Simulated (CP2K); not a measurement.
Runs of CP2K 2026.2 on SiO2. It takes space group I-42d (No. 122, tetragonal). Conventional cell: a = 4.955 Å, b = 4.955 Å, c = 7.311 Å, α = 90.00°, β = 90.00°, γ = 90.00°. Si (site symmetry -4) is surrounded by 4 O at 1.61 Å. Around O (site symmetry 2) lie 2 Si at 1.61 Å. The cell comes from a database or a generator and needn't be the stable form of this composition.

| level | potentials or basis | smearing | EPS_DEFAULT | NGRIDS | points a segment of the path (NPOINTS) | bands added on the path | CUTOFF of the grids | gap on the mesh (eV) | pressure (GPa) | largest force (eV/Å) |
| --- | --- | --- | --- | --- | --- | --- | --- | --- | --- | --- |
| r2SCAN | POTENTIAL_UZH Si GTH-SCAN-q4, O GTH-SCAN-q6; TZVP-MOLOPT-SCAN-GTH basis | fermi-dirac 0.01 eV | 1.0E-9 | 4 | 6 | 2 | 850 Ry | 6.53 | -0.6 | 0.07 |
| PBEsol | POTENTIAL_UZH Si GTH-PBE-q4, O GTH-PBE-q6; TZVP-MOLOPT-PBE-GTH basis | fermi-dirac 0.0259 eV | 1.0E-10 | 5 | 10 | 6 | 600 Ry | (b) | 3.7 | (a) |
| TB-mBJ | POTENTIAL_UZH Si GTH-PBE-q4, O GTH-PBE-q6; TZVP-MOLOPT-PBE-GTH basis | fermi-dirac 0.1 eV | 1.0E-10 | 5 | 6 | 2 | 850 Ry | 6.78 | - | - |
| LDA | GTH_POTENTIALS Si GTH-PADE-q4, O GTH-PADE-q6; TZVP-MOLOPT-PBE-GTH basis | fermi-dirac 0.1 eV | 1.0E-9 | 5 | 8 | 2 | 600 Ry | (c) | -2.1 | 0.10 |

Alike in all rows: task band structure; no spin polarisation; cell as given; k mesh 8 × 8 × 8.

Q: Estimate the missing entries.

A: (a) 0.31; (b) 5.83; (c) 5.68.

Caveats: the basis of atomic orbitals isn't converged, which shifts pressures, moduli and gaps; the potentials were made for another functional, which shifts forces and pressure (some runs); this is a model potential without an energy functional, so only levels have meaning (some runs).

Wall time of the runs with 6 atoms in the input: LDA band structure, 20 s; PBEsol band structure, 25 s; r2SCAN band structure, 36 s; TB-mBJ band structure, 55 s. They ran on 4 MPI ranks of Arm Neoverse V2. Launch command: `OMP_NUM_THREADS=1 mpirun -n 4 cp2k.psmp -i sio2_bands.inp -o sio2_bands.out`. Each time covers all that its run computed. The hosts were shared with other jobs.
